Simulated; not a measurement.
A calculation with the program of SnS2 (Berndtite-2T) (ASE script, structure from a POSCAR):

Contents of run.py:

```python
import json

import ase.io
import numpy as np
from ase.calculators.calculator import CalculationFailed, Calculator
from ase.stress import full_3x3_to_voigt_6_stress
from ase.units import GPa

import dft as az

class DftCalculator(Calculator):
    implemented_properties = ["energy", "free_energy", "forces", "stress", "magmom"]

    def calculate(self, atoms, properties, system_changes):
        super().calculate(atoms, properties, system_changes)
        structure = atoms.copy()
        structure.set_constraint()
        structure.set_momenta(None)
        structure.set_masses(None)
        outcome = (
            az.Crystal.from_ase(structure)
            .calculation()
            .basis(xc_grid=2)
            .kpoints(6, 7, 4)
            .functional("pbesol", dispersion="d3bj")
            .pseudopotentials(kind="paw")
            .scf(tolerance=2e-10)
            .occupations(method="gaussian", width=0.1)
            .forces()
            .stress()
            .run(threads=2)
        )
        if not outcome.report["converged"]:
            raise CalculationFailed("SCF not converged")
        report = outcome.report
        self.results = {
            "free_energy": report["lagrangian_ev"],
            "energy": report["lagrangian_ev"],
            "forces": np.array(report["forces_ev_ang"]),
            "stress": -GPa * full_3x3_to_voigt_6_stress(report["stress_gpa"]),
            "magmom": report["magnetization_mub"],
        }

np.set_printoptions(precision=5, suppress=True, linewidth=110)
atoms = ase.io.read("POSCAR", format="vasp")
atoms.calc = DftCalculator()
print(f"free energy {atoms.get_potential_energy():.6f} eV")
print("forces (eV/A)", atoms.get_forces(), sep="\n")
print("stress (GPa, Voigt, tension positive)", atoms.get_stress() / GPa, sep="\n")
print(f"moment {atoms.get_magnetic_moment():.4f} muB")
```

The input POSCAR:

```
SnS2
1.0
    3.6614510000      0.1046300000     -0.0062700000
   -1.7401130000      3.0822020000      0.0385950000
   -0.0101100000      0.0660260000      5.8691730000
Sn S
1 2
Direct
    0.0000000000      0.0000000000      0.0000000000
    0.6666666667      0.3333333333      0.7500000000
    0.3333333333      0.6666666667      0.2500000000
```

Potentials or basis: built-in PAW.

Command:

```sh
$ python run.py
```

The cell isn't the ideal one: cell strained at random at fixed volume.

Write the same calculation in another form: native input, structure typed inline.

As run:

input.yaml

```yaml
crystal:
  lattice:
    - [3.661451, 0.10463, -0.00627]
    - [-1.740113, 3.082202, 0.038595]
    - [-0.01011, 0.066026, 5.869173]
  atoms:
    - { symbol: Sn, position: [0.0, 0.0, 0.0] }
    - { symbol: S, position: [0.6666666667, 0.3333333333, 0.75] }
    - { symbol: S, position: [0.3333333333, 0.6666666667, 0.25] }
hamiltonian:
  xc: pbesol
  pseudopotentials: { kind: paw }
  dispersion: d3bj
kpoints:
  mp_grid: { grid: [6, 7, 4] }
scf:
  occupations: { method: gaussian, width: 0.1 }
output:
  forces: true
  stress: true
  eigenvalues: true
```

Potentials or basis: built-in PAW.

The run is started by

```console
$ dft run input.yaml --threads 2 --pin off --max-ram 5120MiB --backend cpu --events-out ev --progress --plain --runs-dir out
```

Both were run:

|  | ASE script, structure from a POSCAR | native input, structure typed inline |
| --- | --- | --- |
| Pressure | -0.8 GPa | -0.8 GPa |
| Largest force | 0.210 eV/Å | 0.210 eV/Å |
| Band gap on the k mesh | 1.25 eV | 1.25 eV, indirect (least direct gap 1.83 eV) |

Keys that steer only the numerical path or the files written may differ.

Caveat: odd divisions of the mesh miss points on the zone boundary, where band edges often lie, so the gap on the mesh can be too wide; spin-orbit coupling is left out, which moves the levels of the heavy elements; the PAW data sets come from PBE, with cores solved anew for the run's functional, which leaves a small shift of forces and pressure.

Time and hardware: of two timed runs behind this (PBEsol+D3(BJ) single point; inputs of 3 atoms), the shorter took 2.2 s of wall time and the longer 3.1 s, on 2 threads of Arm Neoverse V2. The hosts were shared, so the times are rough. The program was a development build.
